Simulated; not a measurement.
PtSe2 (Sudovikovite): the effect of functional

The system is PtSe2 (Sudovikovite).

```xyz
3
Lattice="3.7730 0.0000 0.0000 -1.8865 3.2675 0.0000 0.0000 0.0000 5.1286" Properties=species:S:1:pos:R:3 pbc="T T T"
Pt    0.0000    0.0000    0.0000
Se    1.8865    1.0892    3.8465
Se    0.0000    2.1783    1.2822
```

The cell isn't the ideal one: volume scaled by 1.04.

Alike in all runs:

- Program: an electronic-structure code
- Task: single point
- Potentials or basis: all-electron LAPW, scalar-relativistic
- Cutoff: 283 eV (chosen from the basis error)
- Basis error allowed: 0.002 eV/atom
- k mesh: 8 × 8 × 5
- Occupations: fermi-dirac, width 0.05 eV
- Spin: no spin polarisation

```csv
functional,pressure (GPa),largest force (eV/Å)
LDA,-5.2,0.26
PBEsol,?,?
r2SCAN,-0.3,0.09
```

Task: What does the run with functional PBEsol give?

Result: Pressure -2.8 GPa; largest force 0.13 eV/Å.

Time and hardware: 3 timed runs behind this (inputs of 3 atoms) needed 14 to 17 s of wall time each, on 2 threads of Intel Xeon Platinum 8375C (Ice Lake). The hosts were shared, so the times are rough. The program was a development build.
